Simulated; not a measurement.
The system is LuSb.

```
Lu Sb
1.0
     0.00000    3.03933    3.03933
     3.03933    0.00000    3.03933
     3.03933    3.03933    0.00000
Lu Sb
1 1
Direct
  0.00000 0.00000 0.00000
  0.50000 0.50000 0.50000
```

The cell is a database's computed one.

- Program: an electronic-structure code
- Task: relaxation of cell and atoms
- Functional: PBEsol
- Dispersion: D4
- Potentials or basis: built-in PAW
- Cutoff: 420 eV (not typed: the program's choice for these potentials)
- k mesh: 8 × 8 × 8
- Occupations: fermi-dirac, width 0.05 eV
- Spin: no spin polarisation

At the start: volume 28.08 Å³/atom.

Q: Where does the relaxation end?

A: It ends after 5 steps and the volume is 26.48 Å³/atom (-5.7 %); space group Fm-3m (No. 225, to 0.05 Å).

Step by step:
| step | energy change (eV) | largest force (eV/Å) | volume (Å³) |
| --- | --- | --- | --- |
| 1 | 0.0000 | 0.0000 | 56.15 |
| 2 | -0.0144 | 0.0000 | 50.56 |
| 3 | -0.0389 | 0.0000 | 53.15 |
| 4 | -0.0391 | 0.0000 | 52.97 |
| 5 | -0.0383 | 0.0000 | 52.97 |

Final structure:
```cif
data_structure
_symmetry_space_group_name_H-M 'P 1'
_symmetry_Int_Tables_number 1
_cell_length_a 4.2155
_cell_length_b 4.2155
_cell_length_c 4.2155
_cell_angle_alpha 60.000
_cell_angle_beta 60.000
_cell_angle_gamma 60.000
_cell_volume 52.97
loop_
_atom_site_label
_atom_site_type_symbol
_atom_site_fract_x
_atom_site_fract_y
_atom_site_fract_z
_atom_site_occupancy
Lu1 Lu 0.00000 0.00000 0.00000 1
Sb1 Sb 0.50000 0.50000 0.50000 1
```

Caveat: the plane-wave basis is chosen anew once the cell has moved, so the energies of steps on either side of that aren't comparable; pairwise dispersion overbinds metals, which lowers pressure and volume; the PAW data sets come from PBE, with cores solved anew for the run's functional, which leaves a small shift of forces and pressure.

Run time: the PBEsol+D4 cell relaxation behind this (2 atoms in its input) took 4.2 s (wall time) on 2 threads of Intel Xeon 6975P-C (Granite Rapids), with a peak memory of 0.44 GiB. Command: `dft run input.yaml --threads 2 --pin off --max-ram 5632MiB --backend cpu --events-out ev --progress --plain --runs-dir out`. The host was shared, and the program was a development build.
